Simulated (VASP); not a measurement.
Crystal: Mg3Sb2.

```
Sb Mg
1.0
     4.58200    0.00000    0.00000
    -2.29100    3.96813    0.00000
     0.00000    0.00000    7.24400
Sb Mg
2 3
Cartesian
  2.2910 1.3227 5.5417
  0.0000 2.6454 1.7023
  0.0000 0.0000 0.0000
  2.2910 1.3227 2.6803
  0.0000 2.6454 4.5637
```

```yaml
Program: VASP 6.6.1
Task: relaxation of cell and atoms
Functional: BLYP
Dispersion: D4
Potentials_or_basis: VASP PAW PBE potentials, release 64 (Sb, Mg)
Cutoff: 600 eV
k_mesh: 7 × 7 × 4
Occupations: fermi-dirac, width 0.05 eV
Spin: no spin polarisation
```

At the start: pressure -0.7 GPa; volume 26.34 Å³/atom.

Q: Where does the relaxation end?

A: Over 7 steps the energy falls by 6.5 meV/atom and the volume is 25.71 Å³/atom (-2.4 %); space group P-3m1 (No. 164, to 0.05 Å).

Step by step:
```csv
step,energy change (eV),largest force (eV/Å),pressure (GPa),volume (Å³)
1,0.0000,0.3739,-0.70,131.71
2,-0.0218,0.2613,-0.07,129.52
3,-0.0255,0.1939,0.37,128.15
4,-0.0308,0.0724,0.02,128.81
5,-0.0314,0.0215,-0.15,129.15
6,-0.0323,0.0104,-0.02,128.71
7,-0.0324,0.0066,0.02,128.57
```

Final structure:
```xyz
5
Lattice="4.5341 0.0000 0.0000 -2.2670 3.9266 0.0000 0.0000 0.0000 7.2214" Properties=species:S:1:pos:R:3 pbc="T T T"
Sb    2.2670    1.3089    5.5809
Sb    0.0000    2.6178    1.6404
Mg   -2.2670    3.9266    0.0000
Mg    2.2670    1.3089    2.6582
Mg    0.0000    2.6178    4.5632
```

Caveat: the PAW data sets were made with another functional, which shifts forces and pressure a little.

The BLYP+D4 cell relaxation behind this (5 atoms in its input) took 4.6 min of wall time on one MPI rank of Intel Xeon 6975P-C (Granite Rapids). Launch command: `mpirun -np 1 vasp_std > vasp.out`. The host was shared with other jobs, which can slow a run.
